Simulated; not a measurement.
**ZrO2: straining the crystal, a shear that moves c along a**

An exercise on one series of results from a longer session: the logs are not shown, and one member is left open.

Program: an electronic-structure code. Level of theory: DFT PBE, scalar-relativistic, plane waves, PAW. These are calculated values, not measurements.

2 further runs of the same task are left out: 2 set aside as unsound or not needed.

## The starting structure

It takes space group Fm-3m (No. 225, cubic). The conventional cell has a = 5.116 Å, b = 5.116 Å, c = 5.116 Å, α = 90.00°, β = 90.00°, γ = 90.00°. Zr (site symmetry m-3m) has 8 O at 2.22 Å as nearest neighbours. O (site symmetry -43m) has 4 Zr at 2.22 Å as nearest neighbours.

Structure file:

```cif
data_structure
_symmetry_space_group_name_H-M 'P 1'
_symmetry_Int_Tables_number 1
_cell_length_a 3.6174
_cell_length_b 3.6174
_cell_length_c 5.1158
_cell_angle_alpha 90.000
_cell_angle_beta 90.000
_cell_angle_gamma 90.000
_cell_volume 66.94
loop_
_atom_site_label
_atom_site_type_symbol
_atom_site_fract_x
_atom_site_fract_y
_atom_site_fract_z
_atom_site_occupancy
Zr1 Zr 0.00000 0.00000 0.00000 1
Zr2 Zr 0.50000 0.50000 0.50000 1
O1 O 0.00000 0.50000 0.75000 1
O2 O 0.50000 0.00000 0.75000 1
O3 O 0.50000 0.00000 0.25000 1
O4 O 0.00000 0.50000 0.25000 1
```

It goes back to an entry of the Materials Project, which need not be the stable form.

Set-up of the first run:

input.yaml

```yaml
crystal:
  lattice:
    - [2.5579141811, 2.5579141811, 0.0]
    - [-2.5579141811, 2.5579141811, 0.0]
    - [0.0, 0.0, 5.1158283623]
  atoms:
    - { symbol: Zr, position: [0.0, 0.0, 0.0] }
    - { symbol: Zr, position: [0.5, 0.5, 0.5] }
    - { symbol: O, position: [0.0, 0.5, 0.75] }
    - { symbol: O, position: [0.5, 0.0, 0.75] }
    - { symbol: O, position: [0.5, 0.0, 0.25] }
    - { symbol: O, position: [0.0, 0.5, 0.25] }
basis:
  ecutwfc: 420
kpoints:
  mp_grid: { grid: [6, 6, 6] }
hamiltonian:
  xc: pbe
scf:
  occupations: { method: gaussian, width: 0.02 }
output:
  forces: true
  stress: true
  eigenvalues: true
```

Run with:

```bash
> dft run input.yaml --threads 1 --pin off --max-ram 2560MiB --backend cpu --events-out ev --progress --plain --runs-dir out
```

Steps of the session up to this table: Reference cell for the strains; Seeking the band edges; At +1.5 %; Seeking the band edges at +1.5 %; At +3.0 %; Seeking the band edges at +3.0 %; The cell strained by +4.5 %; The gap over the whole zone at +4.5 %; The cell strained by +6.0 %; Band edges over the zone at +6.0 %; Strain +9.0 %; The gap over the whole zone at +9.0 %.

One table of the session follows, with a row left open; its other results are not shown here.

Lengths are those of the vectors of the cell that was run; stresses in GPa:

| strain (%) | ΔE (meV/atom) | c (Å) |
| --- | --- | --- |
| +0.0 | 0.0 | 5.116 |
| +1.5 | 0.5 | 5.116 |
| +3.0 | ? | ? |
| +4.5 | 4.3 | 5.121 |
| +6.0 | 7.7 | 5.125 |
| +9.0 | 17.3 | 5.137 |

Q: Estimate the row for strain (%) = +3.0 from the others.

Worked estimate for «ΔE (meV/atom)». A straight line through the neighbours (1.5, 0.5) and (4.5, 4.3) gives 0.5 + (4.3 − 0.5) × (3.0 − 1.5) / (4.5 − 1.5) = 2.4; a parabola fitted to 4 rows on both sides gives 1.9.

**Answer.** ΔE (meV/atom): 1.9; c (Å): 5.118. In «ΔE (meV/atom)» the line misses by +0.5 and the parabola by 0.0.

ΔE is over the unstrained cell. Stress in GPa, positive in compression, on the Cartesian axes of the input.

Caveats from the session: Warnings in the runs' records: stress scf threshold loose.

Run times: 12 of the runs behind this (inputs of 6 atoms) needed 5 to 38 s of wall time each (median 30 s), on one thread of Intel Xeon Platinum 8259CL (Skylake/Cascade Lake). Of these: PBE single point, 5 s; PBE relaxation (5 runs), 28 to 33 s each. The times give a sense of scale, and aren't a controlled comparison. The hosts were shared with other jobs. The program was a development build.
